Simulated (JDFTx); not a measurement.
The system is SbAs.

```xyz
2
Lattice="2.0327 1.1736 3.7166 -2.0327 1.1736 3.7166 0.0000 -2.3472 3.7166" Properties=species:S:1:pos:R:3 pbc="T T T"
Sb    0.0000    0.0000    8.5954
As    0.0000    0.0000    2.5544
```

The cell is a database's computed one.

- Program: JDFTx 1.7.0 (patched build)
- Task: single point
- Functional: PBEsol
- Potentials or basis: PseudoDojo-SR-PBEsol-0.4.1-standard with smoothed tails
- Cutoff: 1143 eV
- Density cutoff: 9143 eV
- k mesh: 8 × 8 × 8
- Occupations: fermi-dirac, width 0.05 eV
- Spin: no spin polarisation

On this cell: pressure -1.6 GPa; largest force 0.118 eV/Å; band gap on the k mesh none (metal or under the smearing width).

The same run follows on a disturbed copy (atoms moved at random, drawn with an rms of 0.05 Å):

```
Sb As
1.0
     2.03271    1.17359    3.71659
    -2.03271    1.17359    3.71659
     0.00000   -2.34718    3.71659
Sb As
1 1
Cartesian
  0.0511 -0.0581 8.5729
  -0.0178 0.0026 2.5541
```

Question: What does the disturbed cell give?

Answer: The energy (extrapolated to zero smearing) moves by +7.0 meV/atom; pressure -1.9 GPa; largest force 0.342 eV/Å; band gap on the k mesh none (metal or under the smearing width).

Forces in eV/Å, atoms in the order of the input:
```
Sb  -0.266  0.210 -0.044
As   0.266 -0.209  0.044
```

Stress tensor (GPa, compression positive):
```
-1.08 -0.57  1.26
-0.57 -1.88 -1.03
 1.26 -1.03 -2.69
```

Timing: of two timed runs behind this (PBEsol single point; inputs of 2 atoms), the shorter needed 8.7 min of wall time and the longer 33 min, on one thread of Intel Xeon Platinum 8259CL (Skylake/Cascade Lake). Launch command: `jdftx -c 1 -i SbAs.in -o SbAs.out`. The hosts were shared, so the times are rough.
